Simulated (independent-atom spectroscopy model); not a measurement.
Calculated for a thin film: kinematic factor at the mean atomic weight, Rutherford cross section in the laboratory frame with L'Ecuyer screening, area = atoms × cross section. Energy loss, isotope splitting and nuclear resonances are left out, resolution is ideal, and atoms about as light as the ion give no peak. Conditions: 2 MeV ⁴He ions, scattering angle 170°.

Problem. Which composition gives this spectrum?

```
energy (keV)  relative intensity
         147                0.40
        1607               100.0
```

In this model the signal per atom, relative to the largest, is 0.00400 for the peak at 147, 1.00 for the peak at 1607.

A. Li₉Ge₄
B. Li₇Ge₂
C. Li₃Ge
D. LiGe

Solution. D. Assignments: 147 Li, 1607 Ge. Intensity over signal per atom gives Li 0.40/0.00400 ≈ 100, Ge 100.0/1.00 ≈ 100, in the ratio 1 : 1.
